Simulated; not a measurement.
The system is CaF2.

```
Ca F
1.0
     3.53250    0.00000    0.00000
     0.00000    4.16744    0.00000
     0.00000    0.00000    5.97778
Ca F
2 4
Direct
  0.00000 0.85503 0.20191
  0.00000 0.14497 0.70191
  0.50000 0.91036 0.48008
  0.00000 0.36682 0.35101
  0.00000 0.63318 0.85101
  0.50000 0.08964 0.98008
```

The cell comes from a database or a generator and needn't be the stable form of this composition.

Base run:

```yaml
Program: an electronic-structure code
Functional: PBEsol
Dispersion: D4
Potentials_or_basis: built-in PAW
Cutoff: "420 eV (not typed: the program's choice for these potentials)"
k_mesh: 8 × 7 × 5
Occupations: gaussian, width 0.05 eV
Spin: no spin polarisation
```

Its results: band gap on the k mesh 6.16 eV, indirect (least direct gap 6.54 eV); pressure -4.2 GPa; largest force 0.112 eV/Å.

Question: The run is repeated on the same cell with these changes: functional from PBEsol to PBE; dispersion from D4 to none. What comes out?

Answer: Band gap on the k mesh 6.28 eV, indirect (least direct gap 6.65 eV); pressure -0.1 GPa; largest force 0.035 eV/Å.

Several settings changed at once, so the effect can't be laid on one alone.

Caveats: odd divisions of the mesh miss points on the zone boundary, where band edges often lie, so the gap on the mesh can be too wide; the PAW data sets come from PBE, with cores solved anew for the run's functional, which leaves a small shift of forces and pressure (some runs).

A k mesh can miss the band edges.

Wall-clock times with 6 atoms in the input: PBE single point, 6.8 s; PBEsol+D4 single point, 9.9 s. They ran on 2 threads of Arm Neoverse V2. Launch command: `dft run input.yaml --threads 2 --pin off --max-ram 5632MiB --backend cpu --events-out ev --progress --plain --runs-dir out`. This isn't a like-for-like benchmark. The hosts were shared, so the times are rough. The program was a development build.
